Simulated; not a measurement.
Set up this calculation, as the native input.

```
Task                : single point
Functional          : PBE
Potentials or basis : built-in PAW
Cutoff              : 420 eV (not typed: the program's choice for these potentials)
k mesh              : 5 × 9 × 9
Occupations         : fermi-dirac, width 0.05 eV
Spin                : no spin polarisation
```

SiO2:

```xyz
12
Lattice="8.2771 0.0000 0.0000 0.0000 4.4043 2.4810 0.0000 -4.4043 2.4810" Properties=species:S:1:pos:R:3 pbc="T T T"
Si    0.5187    1.4465    2.4589
Si    4.6573   -1.4465    2.4589
Si    3.6198    1.4465    2.4589
Si    7.7583   -1.4465    2.4589
O     7.9185    1.9088    3.7283
O     4.1385    0.0000    1.9679
O     0.3586   -1.9088    3.7283
O     6.2078   -1.3758    2.8908
O     3.7800   -1.9088    3.7283
O     2.0693    1.3758    2.8908
O     4.4971    1.9088    3.7283
O     0.0000    0.0000    1.9679
```

The cell comes from a database or a generator and needn't be the stable form of this composition.

These files were run (other wordings do the same):

input.yaml

```yaml
crystal:
  lattice:
    - [8.27706003, 0.0, 0.0]
    - [0.0, 4.40433797, 2.4810154021]
    - [0.0, -4.40433797, 2.4810154021]
  atoms:
    - { symbol: Si, position: [0.06267094, 0.65976343, 0.33132652] }
    - { symbol: Si, position: [0.56267094, 0.33132652, 0.65976343] }
    - { symbol: Si, position: [0.43732906, 0.65976343, 0.33132652] }
    - { symbol: Si, position: [0.93732906, 0.33132652, 0.65976343] }
    - { symbol: O, position: [0.95668027, 0.96807212, 0.53467447] }
    - { symbol: O, position: [0.5, 0.39658322, 0.39658322] }
    - { symbol: O, position: [0.04331973, 0.53467447, 0.96807212] }
    - { symbol: O, position: [0.75, 0.42638748, 0.73876801] }
    - { symbol: O, position: [0.45668027, 0.53467447, 0.96807212] }
    - { symbol: O, position: [0.25, 0.73876801, 0.42638748] }
    - { symbol: O, position: [0.54331973, 0.96807212, 0.53467447] }
    - { symbol: O, position: [0.0, 0.39658322, 0.39658322] }
hamiltonian:
  xc: pbe
  pseudopotentials: { kind: paw }
kpoints:
  mp_grid: { grid: [5, 9, 9] }
scf:
  occupations: { method: fermi_dirac, width: 0.05 }
output:
  forces: true
  stress: true
  eigenvalues: true
```

Potentials or basis: built-in PAW.

Run with:

```bash
$ dft run input.yaml --threads 4 --pin off --max-ram 11264MiB --backend cpu --events-out ev --progress --plain --runs-dir out
```

It gave:

The pressure is 4.5 GPa, the largest force is 0.273 eV/Å and the band gap on the k mesh is 5.80 eV, direct.

Caveat: odd divisions of the mesh miss points on the zone boundary, where band edges often lie, so the gap on the mesh can be too wide; the pressure holds a Pulay correction of +0.5 GPa for the finite cutoff.

Wall time 25 s on 4 threads of Arm Neoverse N1, on a shared host, peak memory 0.73 GiB.
